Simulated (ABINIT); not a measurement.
The system is HgS.

```xyz
2
Lattice="0.0000 2.7908 2.7908 2.7908 0.0000 2.7908 2.7908 2.7908 0.0000" Properties=species:S:1:pos:R:3 pbc="T T T"
Hg    0.0000    0.0000    0.0000
S     2.7908    2.7908    2.7908
```

Measurements of this composition are mostly on another form, of space group No. 152.

Base run:

| Quantity | Value |
| --- | --- |
| Program | ABINIT 10.8.3 (patched build) |
| Functional | rPW86PBE |
| Potentials or basis | JTH PAW PBE v2.0 |
| Cutoff | 544 eV |
| k mesh | 8 × 8 × 8 |
| Occupations | fermi-dirac, width 0.05 eV |
| Spin | no spin polarisation |

Its results: band gap on the k mesh none (metal or under the smearing width); pressure 4.2 GPa.

Q: The run is repeated on the same cell with these changes: functional from rPW86PBE to PBEsol; k mesh from 8 × 8 × 8 to 6 × 6 × 6. What comes out?

A: Band gap on the k mesh none (metal or under the smearing width); pressure -4.5 GPa.

Several settings changed at once, so the effect can't be laid on one alone.

Caveats: the PAW data sets were made with another functional, which shifts forces and pressure a little; spin-orbit coupling is left out, which moves the levels of the heavy elements (some runs).

Wall times with 2 atoms in the input: PBEsol single point, 23 s; rPW86PBE band structure, 75 s. They ran on one thread of Arm Neoverse V2. Launch command: `abinit run.abi > log 2>&1`. This isn't a like-for-like benchmark. The hosts were shared with other jobs.
